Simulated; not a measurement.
**LaGaO3**

Method: PBE with spin–orbit coupling; two-component spinors; PAW, 420 eV, Γ-centred 6×6×6 mesh, 0.05 eV Gaussian smearing. The datasets are the program's generated set soft_2.

```xyz
10
Lattice="2.7975 1.6151 4.4870 -2.7975 1.6151 4.4870 0.0000 -3.2302 4.4870" Properties=species:S:1:pos:R:3 pbc="T T T"
La    0.0000    0.0000    3.3653
La    0.0000    0.0000   10.0958
Ga    0.0000    0.0000    0.0000
Ga    0.0000    0.0000    6.7305
O     0.3851    1.6151    7.8523
O    -1.5913   -0.4740    7.8523
O     1.2062   -1.1411    7.8523
O    -0.3851   -1.6151    5.6088
O     1.5913    0.4740    5.6088
O    -1.2062    1.1411    5.6088
```

The chain of runs began from a cell as deposited in COD, expanded in volume.

The pressure at this geometry is 0.0 GPa.

Which orbitals make up the states within about 0.6 eV of each band edge?

Valence edge: O 2p 93 %. Conduction edge: Ga 4s 48 %, O 2s 23 %, O 2p 15 %. Shares are among the projected shells; the gap is 3.36 eV.

Density of states (tetrahedra, averaged over 0.5 eV; states/eV per cell of 10 atoms; energy in eV from the Fermi level; projections on Löwdin-orthogonalised atomic orbitals, summed over sites):

```
    E  total  O 2p  La 4f j=5/2  La 5d  Ga 4p  La 4f j=7/2  Ga 4s  O 2s
-6.60    1.5   0.9          0.0    0.1    0.1          0.0    0.2   0.1
-6.10    0.6   0.4          0.0    0.0    0.1          0.0    0.0   0.0
-5.60    3.9   2.8          0.0    0.3    0.7          0.0    0.0   0.0
-5.10    3.7   2.6          0.0    0.3    0.5          0.0    0.1   0.1
-4.60    5.7   4.2          0.0    0.6    0.4          0.0    0.1   0.1
-4.10    7.3   5.5          0.0    0.6    0.3          0.0    0.1   0.2
-3.60    7.5   6.0          0.0    0.7    0.2          0.1    0.1   0.1
-3.10   10.8   9.0          0.1    0.9    0.2          0.1    0.1   0.1
-2.60   11.9  10.5          0.1    0.6    0.1          0.2    0.0   0.1
-2.10   11.2  10.2          0.1    0.3    0.1          0.1    0.0   0.0
-1.60    2.1   2.0          0.0    0.0    0.0          0.0    0.0   0.0
-1.10    0.0   0.0          0.0    0.0    0.0          0.0    0.0   0.0
-0.60    0.0   0.0          0.0    0.0    0.0          0.0    0.0   0.0
-0.10    0.0   0.0          0.0    0.0    0.0          0.0    0.0   0.0
 0.40    0.0   0.0          0.0    0.0    0.0          0.0    0.0   0.0
 0.90    0.0   0.0          0.0    0.0    0.0          0.0    0.0   0.0
 1.40    0.0   0.0          0.0    0.0    0.0          0.0    0.0   0.0
 1.90    0.1   0.0          0.0    0.0    0.0          0.0    0.0   0.0
 2.40    0.4   0.0          0.1    0.0    0.0          0.0    0.1   0.1
 2.90   25.8   0.4         18.2    1.2    0.1          5.2    0.3   0.2
```

Formal charges La³⁺, Ga³⁺, O²⁻ balance and leave closed shells on every ion, so a band insulator is expected, and the gap is 3.36 eV.

The conduction edge mixes several shells, so no single label fits the gap.

Kohn–Sham gaps of semilocal functionals lie under measured ones, often by a third or more.

Wall times with 10 atoms in the input: PBE single point, 23 s; PBE single point with spin-orbit coupling, 60 s. They ran on 4 threads of Arm Neoverse V1. Launch command: `dft run input.yaml --threads 4 --pin off --max-ram 8192MiB --backend cpu --events-out ev --progress --plain --runs-dir out`. Each time covers all that its run computed. The hosts were shared, and the program was a development build.
